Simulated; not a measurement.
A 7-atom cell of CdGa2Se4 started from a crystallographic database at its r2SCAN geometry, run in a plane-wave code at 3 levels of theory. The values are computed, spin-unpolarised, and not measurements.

The r2SCAN input:
```yaml
crystal:
  lattice:
    - [-2.9049140805, 2.9049140805, 5.4149451522]
    - [2.9049140805, -2.9049140805, 5.4149451522]
    - [2.9049140805, 2.9049140805, -5.4149451522]
  atoms:
    - { symbol: Cd, position: [0.0, 0.0, 0.0] }
    - { symbol: Ga, position: [0.75, 0.25, 0.5] }
    - { symbol: Ga, position: [0.5, 0.5, 0.0] }
    - { symbol: Se, position: [0.4008464511, 0.4096331012, 0.5353775214] }
    - { symbol: Se, position: [0.5903668988, 0.1257444202, -0.0087866501] }
    - { symbol: Se, position: [0.8742555798, 0.8654689297, 0.4646224786] }
    - { symbol: Se, position: [0.1345310703, 0.5991535489, 1.0087866501] }
kpoints:
  mp_grid: { grid: [6, 6, 6] }
  band_path:
    path:
      - [0.0, 0.0, 0.0]
      - [0.0, 0.0, 0.5]
      - [0.25, 0.25, 0.25]
      - [0.0, 0.5, 0.0]
      - [0.5, 0.5, -0.5]
      - [0.3219479573, 0.6780520427, -0.3219479573]
      - [-0.3219479573, 0.3219479573, 0.3219479573]
      - [-0.1438959145, 0.1438959145, 0.5]
      - [0.5, 0.5, -0.1438959145]
    npoints: 1
hamiltonian:
  xc: r2scan
scf:
  occupations: { method: fixed }
  n_extra_bands: 5
output:
  forces: true
  stress: true
  eigenvalues: true
```

Main results, then, where recorded, the levels near the gap in eV from the Fermi energy (columns number the bands from 0), one row a point of the path (Γ, X, P, N, M, S, S₀, R, G):
```
Crystal: 7 atoms, lattice volume = 182.777 Å³
Symmetry: 4 space group operations
Space group: I-4 (ITA 82)
```
```
Basis set: ecut = 500 eV, 4667 PW (Γ)
k-points: 36 of 216 (time reversal used)
SCF converged after 8 iterations
Free energy (F): -37766.476775 eV
Fermi energy:    6.198903 eV
--- Forces (eV/Å), atoms counted from 1 ---
  atom   1  Cd      0.00000      0.00000      0.00000
  atom   2  Ga      0.00000      0.00000      0.00000
  atom   3  Ga      0.00000      0.00000      0.00000
  atom   4  Se    -0.00069      0.00025      0.00001
  atom   5  Se      0.00025      0.00069    -0.00001
  atom   6  Se      0.00069    -0.00025      0.00001
  atom   7  Se    -0.00025    -0.00069    -0.00001
--- Stress (GPa, compression-positive) ---
        0.006448       0.000001       0.000000
       -0.000001       0.006448       0.000000
        0.000000       0.000000      -0.038443
  P = ⅓ Tr σ = -0.0085 GPa (-0.085 kbar)
```
```tsv
band_51	band_52	band_53	band_54	band_55	band_56	band_57
-1.625	-0.073	0.000	0.000	1.951	3.508	3.525
-0.859	-0.610	-0.411	-0.292	2.615	2.978	4.185
-0.814	-0.791	-0.557	-0.498	3.171	3.321	3.475
-1.304	-0.970	-0.863	-0.309	3.702	4.021	4.613
-1.279	-1.279	-0.739	-0.739	3.090	3.211	3.552
-1.403	-1.255	-0.537	-0.324	3.393	3.929	4.067
-1.403	-1.255	-0.537	-0.324	3.393	3.929	4.067
-0.925	-0.668	-0.589	-0.391	2.942	3.257	4.405
-0.925	-0.668	-0.589	-0.391	2.942	3.257	4.405
```

The r2SCAN gap is direct at Γ: 1.95 eV.

HSE06. Against the first input these blocks differ (the band path and keys that only write files left aside):
```yaml
kpoints:
  mp_grid: { grid: [4, 4, 4] }
hamiltonian:
  xc: hse06
```

```
Basis set: ecut = 420 eV, 3603 PW (Γ)
k-points: 14 of 64 (time reversal used)
Exchange kernel: α = 0.2500, screened, ω = 0.2079 Å⁻¹, Wigner–Seitz truncation, v(0) = 1046.7426 eV·Å³, q-mesh 4×4×4
hybrid outer 1: dexx = +3.905e-2 eV, tail = 2.64e-4 eV
hybrid outer 2: dexx = +3.791e-6 eV, tail = 1.37e-7 eV, Δε = 2.46e-3 eV, ΔF = 1.38e-3 eV/Å
hybrid outer 3: dexx = +2.502e-9 eV, tail = 2.05e-9 eV, Δε = 1.92e-4 eV, ΔF = 2.62e-4 eV/Å
hybrid SCF converged: 3 outer / 15 inner (+3 warm-up)
Free energy (F): -37712.217447 eV
Fermi energy:    5.933401 eV
--- Forces (eV/Å), atoms counted from 1 ---
  atom   1  Cd      0.00000      0.00000      0.00000
  atom   2  Ga      0.00000      0.00000      0.00000
  atom   3  Ga      0.00000      0.00000      0.00000
  atom   4  Se    -0.02095    -0.00240    -0.00632
  atom   5  Se    -0.00240      0.02095      0.00632
  atom   6  Se      0.02095      0.00240    -0.00632
  atom   7  Se      0.00240    -0.02095      0.00632
--- Stress (GPa, compression-positive) ---
        0.292999       0.000000       0.000000
        0.000000       0.292999       0.000000
        0.000000       0.000000       0.282457
  P = ⅓ Tr σ = 0.2895 GPa (2.895 kbar)
```
```tsv
band_51	band_52	band_53	band_54	band_55	band_56	band_57
-1.740	-0.081	0.000	0.000	2.396	3.952	4.087
-0.909	-0.670	-0.454	-0.345	3.110	3.523	4.767
-0.869	-0.853	-0.617	-0.560	3.731	3.867	3.986
-1.379	-1.052	-0.910	-0.358	4.314	4.619	5.178
-1.340	-1.340	-0.823	-0.823	3.622	3.783	3.985
-1.497	-1.350	-0.576	-0.375	3.955	4.501	4.601
-1.497	-1.350	-0.576	-0.375	3.955	4.501	4.601
-0.975	-0.733	-0.639	-0.445	3.453	3.817	5.018
-0.975	-0.733	-0.639	-0.445	3.453	3.817	5.018
```

HSE06 gives a direct gap of 2.40 eV at Γ. The mean stress, +0.3 GPa, is small, and the program warns that its thresholds are loose for a hybrid's stress.

Hartree-Fock. Against the first input these blocks differ (the band path and keys that only write files left aside):
```yaml
kpoints:
  mp_grid: { grid: [4, 4, 4] }
hamiltonian:
  xc: hf
```

```
Basis set: ecut = 420 eV, 3603 PW (Γ)
k-points: 14 of 64 (time reversal used)
hybrid outer 1: dexx = +2.725e0 eV, tail = 5.61e-2 eV
hybrid outer 2: dexx = +4.356e-3 eV, tail = 5.28e-4 eV, Δε = 4.09e-2 eV, ΔF = 4.20e-2 eV/Å
hybrid outer 3: dexx = +5.710e-5 eV, tail = 5.77e-6 eV, Δε = 1.13e-2 eV, ΔF = 8.31e-3 eV/Å
hybrid outer 4: dexx = +1.564e-6 eV, tail = 9.68e-8 eV, Δε = 1.41e-3 eV, ΔF = 1.22e-3 eV/Å
hybrid outer 5: dexx = +2.090e-8 eV, tail = 2.08e-9 eV, Δε = 1.02e-4 eV, ΔF = 1.76e-4 eV/Å
hybrid SCF converged: 5 outer / 22 inner (+4 warm-up)
Free energy (F): -37411.692955 eV
Fermi energy:    3.937229 eV
--- Forces (eV/Å), atoms counted from 1 ---
  atom   1  Cd      0.00000      0.00000      0.00000
  atom   2  Ga      0.00000      0.00000      0.00000
  atom   3  Ga      0.00000      0.00000      0.00000
  atom   4  Se    -0.04302      0.24884    -0.09017
  atom   5  Se      0.24884      0.04302      0.09017
  atom   6  Se      0.04302    -0.24884    -0.09017
  atom   7  Se    -0.24884    -0.04302      0.09017
--- Stress (GPa, compression-positive) ---
        3.449916       0.000000       0.000000
        0.000000       3.449916       0.000000
        0.000000       0.000000       3.390472
  P = ⅓ Tr σ = 3.4301 GPa (34.301 kbar)
```
```tsv
band_51	band_52	band_53	band_54	band_55	band_56	band_57
-2.210	-0.088	0.000	0.000	8.531	9.499	10.112
-1.116	-0.897	-0.603	-0.514	9.277	9.588	11.179
-1.089	-1.071	-0.833	-0.778	9.823	10.066	10.285
-1.634	-1.351	-1.090	-0.516	10.721	10.848	11.332
-1.609	-1.609	-1.125	-1.125	9.586	9.604	9.604
-1.859	-1.672	-0.727	-0.538	9.941	10.492	10.963
-1.859	-1.672	-0.727	-0.538	9.941	10.492	10.963
-1.184	-0.968	-0.767	-0.634	9.631	9.931	11.490
-1.184	-0.968	-0.767	-0.634	9.631	9.931	11.490
```

With Hartree-Fock the gap is 8.53 eV and direct, at Γ. The mean pressure at these positions is +3.4 GPa, compression counted positive. The stress of a hybrid is loosely converged here.

Small level splittings and stresses of the hybrids carry the error of their coarser meshes.

Totals of different functionals can't be compared.

The runs are scalar-relativistic, without spin-orbit coupling.

Time and hardware: 6 timed runs behind this (inputs of 7 atoms) took 13 s to 3.9 min of wall time each (median 47 s), on 4 threads of Intel Xeon Platinum 8375C (Ice Lake). Among them: r2SCAN single point, 16 s; r2SCAN relaxation, 59 s; HSE06 single point, 3.1 min. Launch command: `dft run input.yaml --threads 4 --pin off --max-ram 7372MiB --backend cpu --events-out ev --progress --plain --runs-dir out`. This isn't a like-for-like benchmark. The hosts were shared with other jobs. The program was a development build.
